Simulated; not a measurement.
Theory: DFT PBE, scalar-relativistic, plane waves, PAW. All cells share a 420 eV cutoff and Γ-centred k meshes spaced at most about 0.3 Å⁻¹ (2π included). No spin polarisation.

These are static total energies at zero pressure.

Two relaxed structures of Si₃N₄:

A.

```xyz
7
Lattice="4.1308 0.0000 0.0000 0.0000 4.1308 0.0000 0.0000 0.0000 4.1308" Properties=species:S:1:pos:R:3 pbc="T T T"
Si    0.0000    0.0000    2.0654
Si    2.0654    0.0000    0.0000
Si    0.0000    2.0654    0.0000
N     0.9894    0.9894    3.1414
N     3.1414    3.1414    3.1414
N     0.9894    3.1414    0.9894
N     3.1414    0.9894    0.9894
```

B.

```xyz
14
Lattice="-3.2450 3.2450 3.2450 3.2450 -3.2450 3.2450 3.2450 3.2450 -3.2450" Properties=species:S:1:pos:R:3 pbc="T T T"
Si    2.4338    3.2450   -1.6225
Si   -1.6225    2.4338    3.2450
Si    0.8113    3.2450    1.6225
Si    1.6225    0.8113    3.2450
Si    3.2450   -1.6225    2.4338
Si    3.2450    1.6225    0.8113
N     1.8262    1.8262    1.8262
N     0.2037   -0.2037    3.0413
N     1.4188    4.6638   -1.4188
N     3.0413    0.2037   -0.2037
N    -1.4188    1.4188    4.6638
N     0.2037    0.2037    0.2037
N     4.6638   -1.4188    1.4188
N    -0.2037    3.0413    0.2037
```

**Question.** Which form is favoured at zero pressure, and by what margin per atom?

**Answer.** B is lower, by 144 meV/atom. A has space group P-43m (No. 215), 10.1 Å³/atom and a gap of 2.73 eV on its mesh; B has space group I-43d (No. 220), 9.8 Å³/atom and a gap of 4.11 eV. Counting N atoms around Si (those within 1.25 times the shortest such distance or 1.15 times the sum of covalent radii), A and B both have Si 4. The denser one is the lower, and pressure would at first widen the difference. Origin: A, invented; B, reached from a cell as deposited in COD. The lowest form computed isn't among them: it has space group P6_3/m (No. 176), 10.6 Å³/atom, is reached from a measured cell (COD) and lies 99 meV/atom below the best shown.

Kohn–Sham gaps at this level usually fall short of measured ones. Cells relaxed within their symmetry can be saddle points. Some types were kept out of the candidates beforehand, so the set may lack a known form.
